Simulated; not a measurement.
## InSb (F-43m), rigid cleavage

Method: DFT PBEsol, scalar-relativistic, plane waves, PAW. The runs took a 420 eV cutoff, a Γ-centred 13×13×5 mesh and Gaussian smearing (0.15 eV). No spin polarisation. Energies are free energies at this smearing, counted from the undisturbed cell; pressure is positive in compression.

The undisturbed cell (relaxed at this level):

```xyz
8
Lattice="-3.2599 -3.2599 0.0000 3.2599 -3.2599 0.0000 0.0000 0.0000 13.0397" Properties=species:S:1:pos:R:3 pbc="T T T"
In    0.0000   -3.2599    0.8150
In    0.0000    0.0000    4.0749
In    0.0000   -3.2599    7.3348
In    0.0000    0.0000   10.5948
Sb   -1.6300   -1.6300    2.4449
Sb    1.6300   -1.6300    5.7049
Sb   -1.6300   -1.6300    8.9648
Sb    1.6300   -1.6300   12.2247
```

The cut lies on the cell's a–b face, a (0 -1 0) plane (indices in the standard cell, whose axes needn't be the Cartesian ones shown) of area 21.25 Å², between layers 1.63 Å apart. Vector c is lengthened by d along the normal with the atoms' Cartesian places fixed: one unrelaxed cut a cell. The cell is metallic on the mesh throughout.

| d (Å) | energy (J/m²) | traction dE/dd (GPa) |
| --- | --- | --- |
| 0.00 | 0.00 | 0.0 |
| 0.50 | ? | ? |
| 1.00 | 0.95 | 12.0 |
| 3.00 | 2.05 | 1.2 |

(1) Give the withheld values.

Results:

(1) energy (J/m²) at d (Å) = 0.50: 0.33; traction dE/dd (GPa) at d (Å) = 0.50: 11.5.

Cost: 4 runs of about 17 core-minutes in all, on Arm Neoverse V2 (shared hosts).